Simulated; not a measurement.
# LiBr: the band gap up the ladder of functionals

The task here is to estimate one member of a computed series from the others.

Program: an electronic-structure code. PAW datasets, plane waves. The values are computed, spin-unpolarised, and not measurements.

## The system as given

The cell was relaxed beforehand with r2SCAN.

Space group P6_3mc (No. 186), hexagonal; conventional cell a = 4.157 Å, c = 6.689 Å, 25.03 Å³ an atom. Near Li stand 4 Br at 2.53–2.54 Å; near Br stand 4 Li at 2.53–2.54 Å.

Structure file:

```xyz
4
Lattice="4.1569 0.0000 0.0000 -2.0785 3.6000 0.0000 0.0000 0.0000 6.6892" Properties=species:S:1:pos:R:3 pbc="T T T"
Li    2.0785    1.2000    5.8677
Li    0.0000    2.4000    2.5231
Br    2.0785    1.2000    3.3299
Br    0.0000    2.4000    6.6745
```

The first run:

File input.yaml:

```yaml
crystal:
  lattice:
    - [4.1569453501, 0.0, 0.0]
    - [-2.0784726751, 3.6000202753, 0.0]
    - [0.0, 0.0, 6.6891840701]
  atoms:
    - { symbol: Li, position: [0.6666666667, 0.3333333333, 0.8771944138] }
    - { symbol: Li, position: [0.3333333333, 0.6666666667, 0.3771944138] }
    - { symbol: Br, position: [0.6666666667, 0.3333333333, 0.4978035862] }
    - { symbol: Br, position: [0.3333333333, 0.6666666667, 0.9978035862] }
kpoints:
  mp_grid: { grid: [12, 12, 4] }
  band_path:
    path:
      - [[0.0, 0.0, 0.0], [0.5, -8.064085193865e-17, 2.39749907835e-35], [0.3333333333333, 0.3333333333333, 3.311420563948e-35], [0.0, 0.0, 0.0], [5.523111054758e-52, 1.764520460378e-52, 0.5], [0.5, -8.064085193865e-17, 0.5], [0.3333333333333, 0.3333333333333, 0.5], [5.523111054758e-52, 1.764520460378e-52, 0.5]]
      - [[0.5, -8.064085193865e-17, 0.5], [0.5, -8.064085193865e-17, 2.39749907835e-35]]
      - [[0.3333333333333, 0.3333333333333, 0.5], [0.3333333333333, 0.3333333333333, 3.311420563948e-35]]
    npoints: 10
hamiltonian:
  xc: pbe
scf:
  occupations: { method: fermi_dirac, width: 0.02 }
  n_extra_bands: 5
output:
  forces: true
  stress: true
  eigenvalues: true
  write_density: true
  write_potential: true
  elf: true
  volumetric_format: npy
```

The run is started by

```sh
$ dft run input.yaml --threads 2 --pin off --max-ram 29491MiB --backend cpu --events-out ev --progress --plain --runs-dir out
```

Among the steps run: PBE band path; Single point with r2SCAN; Single point with HSE06; PBE+SOC; Single point with PBE0; LDA; G0W0 on PBE; Quasiparticle levels, G0W0@PBE; DDH-PBE0 at the same geometry; HSE06+SOC; Hartree-Fock at the same geometry; r2SCAN0 at the same geometry.

One table of the session follows, with a row left open; its other results are not shown here.

```
                     level  gap (eV)
                       PBE      4.98
                    r2SCAN      5.64
                     HSE06         ?
                   PBE+SOC      4.82
                      PBE0      6.85
                       LDA      4.60
G0W0@PBE (298 empty bands)      7.39
G0W0@PBE (741 empty bands)      7.54
                  DDH-PBE0      7.70
                 HSE06+SOC      5.99
              Hartree-Fock     12.70
                   r2SCAN0      7.20
```

Q: Estimate the row for HSE06 from the others.

As computed: gap (eV): 6.15. In the column «gap (eV)» it lies between HSE06+SOC (5.99) and PBE0 (6.85).

Meshes: PBE 12×12×4, r2SCAN 12×12×4, HSE06 6×6×4, PBE+SOC 12×12×4, PBE0 6×6×4, LDA 12×12×4, DDH-PBE0 6×6×4, HSE06+SOC 6×6×2, Hartree-Fock 6×6×4, r2SCAN0 6×6×4

What this shows: The gap runs from 4.60 eV (LDA) to 12.70 eV (Hartree-Fock). PBE reaches 66 % of the G0W0@PBE value, and r2SCAN 75 %. PBE0 lies 0.70 eV above HSE06, which differs from it by screening the long-range exchange. Hartree-Fock lies above G0W0@PBE by 5.2 eV. G0W0 here is at a finite number of bands, screening cutoff and k mesh, not at the basis limit.

Limits of these values: Warnings in the runs' records: stress scf threshold loose, stress exchange threshold loose.

Timing: 12 timed runs behind this (inputs of 4 atoms) needed 3.7 s to 2 min of wall time each (median 39 s), on 2 threads of AMD EPYC 7R13 (Zen 3), plus one NVIDIA H100 GPU for 9 of the runs. Among them: LDA single point, 3.7 s on 2 threads; PBE band structure, 5.5 s on 2 threads; r2SCAN single point, 8.1 s on 2 threads; r2SCAN0 single point, 40 s on one NVIDIA H100 GPU, with 2 threads; PBE0 single point, 77 s on one NVIDIA H100 GPU, with 2 threads; HSE06 single point, 82 s on one NVIDIA H100 GPU, with 2 threads. Each time covers all that its run computed. The hosts were shared, and the program was a development build.
